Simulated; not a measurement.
## TiAl under changes of volume

One of the cells (16.065 Å³/atom); the others are scaled copies at fixed shape and fractional positions:

```
CELL_PARAMETERS angstrom
3.17906 0.00000 0.00000
0.00000 3.17906 0.00000
0.00000 0.00000 3.17906
ATOMIC_POSITIONS crystal
Ti 0.00000 0.00000 0.00000
Al 0.50000 0.50000 0.50000
```

The cell comes from a database or a generator and needn't be the stable form of this composition.

| Quantity | Value |
| --- | --- |
| Program | unnamed code |
| Functional | r2SCAN |
| Potentials or basis | all-electron LAPW, scalar-relativistic |
| Cutoff | 205 eV (chosen from the basis error) |
| Basis error allowed | 0.001 eV/atom |
| k mesh | 8 × 8 × 8 |
| Occupations | fermi-dirac, width 0.05 eV |
| Spin | no spin polarisation |

```csv
volume (Å³/atom),energy over the lowest point (meV/atom),pressure (GPa)
15.101,19.19,7.5
15.422,7.25,4.5
15.743,1.04,1.8
16.065,0.00,-0.7
16.386,?,?
16.707,11.61,-4.9
17.028,23.43,-6.7
```

Task: What does the run at 16.386 Å³/atom give?

Result: Energy over the lowest point 3.67 meV/atom; pressure -2.9 GPa.

Worked out: A Birch-Murnaghan fit of order 3 (a polynomial in V^(-2/3)) to the other rows has its minimum at 15.97 Å³/atom with B0 = V·E''(V) = 120 GPa and B' = 3.8. It gives 3.67 meV/atom at 16.386 Å³/atom, against the run's 3.67, and -dE/dV = -2.9 GPa, against -2.9.

Energies are extrapolated to zero smearing.

Cost: 7 timed runs behind this (r2SCAN single point; inputs of 2 atoms) needed 17 to 28 s of wall time each (median 20 s), on one thread of Intel Xeon at 2.5 GHz (Skylake/Cascade Lake). Launch command: `dft run input.yaml --threads 1 --pin off --max-ram 3072MiB --backend cpu --events-out ev --progress --plain --runs-dir out`. The hosts were shared, so the times are rough. The program was a development build.
